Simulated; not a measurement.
Starting structure of a cell relaxation (symmetry kept):

```yaml
crystal:
  lattice:
    - [4.80300, 0.00000, 0.00000]
    - [0.00000, 4.80300, 0.00000]
    - [0.00000, 0.00000, 3.23500]
  atoms:
    - { symbol: V, position: [0.00000, 0.00000, 0.00000] }
    - { symbol: V, position: [0.50000, 0.50000, 0.50000] }
    - { symbol: F, position: [0.30500, 0.30500, 0.00000] }
    - { symbol: F, position: [0.19500, 0.80500, 0.50000] }
    - { symbol: F, position: [0.69500, 0.69500, 0.00000] }
    - { symbol: F, position: [0.80500, 0.19500, 0.50000] }
```

Method: DFT PBE+U, scalar-relativistic, plane waves, PAW.

Settings: cutoff 420 eV, Γ-centred mesh 6×6×8 on the computed 6-atom cell, Gaussian smearing of 0.02 eV; U_eff V 3.25 eV on the d shells (Löwdin-orthogonalised atomic orbitals); collinear spin from starting moments 2.49 2.49 0 0 0 0 μB.

What does it relax to?

The volume rises by 0.79 Å³/atom to 13.23 Å³/atom, and the energy falls by 15.1 meV/atom. The cell ends with a moment of 6.00 μB (only this magnetic start was tried). Final structure:
```xyz
6
Lattice="4.8979 0.0000 0.0000 0.0000 4.8979 0.0000 0.0000 0.0000 3.3077" Properties=species:S:1:pos:R:3 pbc="T T T"
V     0.0000    0.0000    0.0000
V     2.4489    2.4489    1.6539
F     1.4991    1.4991    0.0000
F     0.9498    3.9481    1.6539
F     3.3988    3.3988    0.0000
F     3.9481    0.9498    1.6539
```

The state reached may not be the lowest one. Moments started parallel, and an antiferromagnetic order may lie lower.

Cost: 1 run of about 2.9 core-minutes, on Arm Neoverse V2 (shared hosts).